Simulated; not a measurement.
Calculated field gradients at the nuclei for Ti₃O₅

The cell is a Materials Project structure (computed, not necessarily an observed phase), taken as it stands.

Space group Cc (No. 9); a = 10.1895, b = 5.0462, c = 7.2010 Å, β = 112.32°.

```
site  Wyckoff  site symmetry       x       y       z
 Ti1       4a              1  0.8705  0.0090  0.7790
 Ti3       4a              1  0.1284  0.0140  0.7178
 Ti5       4a              1  0.5014  0.9976  0.5041
  O7       4a              1  0.3107  0.1605  0.8450
  O8       4a              1  0.4994  0.1896  0.2509
  O9       4a              1  0.5803  0.6574  0.4406
 O11       4a              1  0.6888  0.8404  0.1548
 O12       4a              1  0.4207  0.3422  0.5578
```

One atom of each set is listed; the run and its k-mesh use a cell of 16 atoms with edges of 5.69, 5.69, 7.20 Å.

All values are calculated (DFT, PBE, plane waves and PAW (field gradients read without the response of the frozen cores, which leaves them typically 4 to 6 % off), scalar-relativistic, 420 eV cutoff, Γ-centred 7×7×5 k-points, Fermi–Dirac smearing 0.05 eV), not measured.

V_zz is the principal component of the electric field gradient with the largest magnitude, η = (V_xx − V_yy)/V_zz and C_Q = eQV_zz/h.

Ti-47: I = 5/2, Q = 302.0 mb; ¹⁷O: I = 5/2, Q = -25.58 mb. Q values from Pyykkö, Mol. Phys. 116, 1328 (2018).

Problem. Which values are expected at the nuclei?

Solution. 

| site | atoms | first shell | V_xx, V_yy, V_zz (10²¹ V/m²) | η | C_Q (MHz) |
| --- | --- | --- | --- | --- | --- |
| Ti1 | 2 | 6 O at 1.88–2.18 Å | 0.25, 2.28, -2.53 | 0.80 | -18.5 |
| Ti3 | 2 | 6 O at 1.88–2.17 Å | 0.55, 1.78, -2.33 | 0.53 | -17.0 |
| Ti5 | 2 | 6 O at 1.98–2.06 Å | -0.060, -1.49, 1.55 | 0.92 | 11.3 |
| O7 | 2 | 3 Ti at 1.88–2.01 Å | 0.57, 1.12, -1.69 | 0.33 | 1.05 |
| O8 | 2 | 4 Ti at 2.02–2.07 Å | 1.24, 1.73, -2.98 | 0.16 | 1.84 |
| O9 | 2 | 4 Ti at 2.00–2.18 Å | -0.34, -1.62, 1.96 | 0.65 | -1.21 |
| O11 | 2 | 3 Ti at 1.88–2.00 Å | 0.53, 1.21, -1.75 | 0.39 | 1.08 |
| O12 | 2 | 4 Ti at 2.02–2.17 Å | -0.48, -1.45, 1.93 | 0.50 | -1.19 |

At O7 and O11 V_zz stands upright on the plane through its three neighbours (within 6°) in each case.

The largest force is 0.3 eV/Å, so the atoms aren't at the calculated equilibrium and relaxing them would move these values. With no gap above 0.1 eV, as in a metal, the gradients converge slowly in k; expect changes of a tenth or more on a denser mesh. Semilocal functionals can leave a metal where correlation in the d or f shell opens a gap in the real compound, and that would change the values at and beside Ti.

Time and hardware: the run behind this (16 atoms in its input) took 36 s of wall time on one thread of AMD EPYC 9R45 (Zen 5), with a peak memory of 0.96 GiB. The command was `dft run input.yaml --threads 1 --pin off --max-ram 3072MiB --backend cpu --events-out ev --progress --plain --runs-dir out`. The host was shared, so the time is rough. The program was a development build.
